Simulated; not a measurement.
Here is a calculation.

File input.yaml:

```yaml
crystal:
  lattice:
    - [0.0, 2.1839935596, 2.1839935596]
    - [2.1839935596, 0.0, 2.1839935596]
    - [2.1839935596, 2.1839935596, 0.0]
  atoms:
    - { symbol: Al, position: [0.0, 0.0, 0.0] }
    - { symbol: "N", position: [0.25, 0.25, 0.25] }
kpoints:
  mp_grid: { grid: [10, 10, 10] }
  band_path:
    path:
      - [0.0, 0.0, 0.0]
      - [0.5, 0.0, 0.5]
      - [0.5, 0.25, 0.75]
      - [0.375, 0.375, 0.75]
      - [0.0, 0.0, 0.0]
      - [0.5, 0.5, 0.5]
      - [0.625, 0.25, 0.625]
      - [0.5, 0.25, 0.75]
    npoints: 6
scf:
  occupations: { method: fermi_dirac, width: 0.05 }
hamiltonian:
  xc: r2scan
  pseudopotentials: { kind: all_electron, lapw: { basis_error: 0.001 } }
output:
  forces: true
  stress: true
  eigenvalues: true
```

Potentials or basis: all-electron LAPW, scalar-relativistic.

The run is started by

```sh
$ dft run input.yaml --threads 1 --pin off --max-ram 3072MiB --backend cpu --events-out ev --progress --plain --runs-dir out
```

Q: Estimate the pressure.

A: 0.3 GPa.

Q: Predict the band gap along the path.

A: 3.94 eV, indirect (least direct gap 4.88 eV).

Q: Predict the band gap on the k mesh.

A: 3.94 eV, indirect (least direct gap 4.88 eV).

Levels at the corners of the path, in eV from the valence-band top:
| point | band 6 | band 7 | band 8 | band 9 | band 10 | band 11 | band 12 | band 13 |
| --- | --- | --- | --- | --- | --- | --- | --- | --- |
| Γ | -15.76 | 0.00 | 0.00 | 0.00 | 4.88 | 13.53 | 13.53 | 13.53 |
| X | -13.12 | -4.96 | -1.82 | -1.82 | 3.94 | 9.48 | 15.19 | 16.97 |
| W | -13.07 | -3.80 | -3.50 | -2.69 | 6.73 | 12.36 | 12.89 | 13.30 |
| K | -13.14 | -4.29 | -3.66 | -1.40 | 5.84 | 11.02 | 14.24 | 15.21 |
| Γ | -15.76 | 0.00 | 0.00 | 0.00 | 4.88 | 13.53 | 13.53 | 13.53 |
| L | -13.75 | -5.91 | -0.49 | -0.49 | 8.20 | 10.82 | 11.96 | 11.96 |
| U | -13.14 | -4.29 | -3.66 | -1.40 | 5.84 | 11.02 | 14.24 | 15.21 |
| W | -13.07 | -3.80 | -3.50 | -2.69 | 6.73 | 12.36 | 12.89 | 13.30 |

r2SCAN opens gaps a little over a GGA but as a rule still falls short of measured ones.

Cost: a run of the r2SCAN band structure behind this (2 atoms in its input) took 11 s (wall time) on one thread of Arm Neoverse V2, with a peak memory of 0.28 GiB. The host was shared, and the program was a development build.
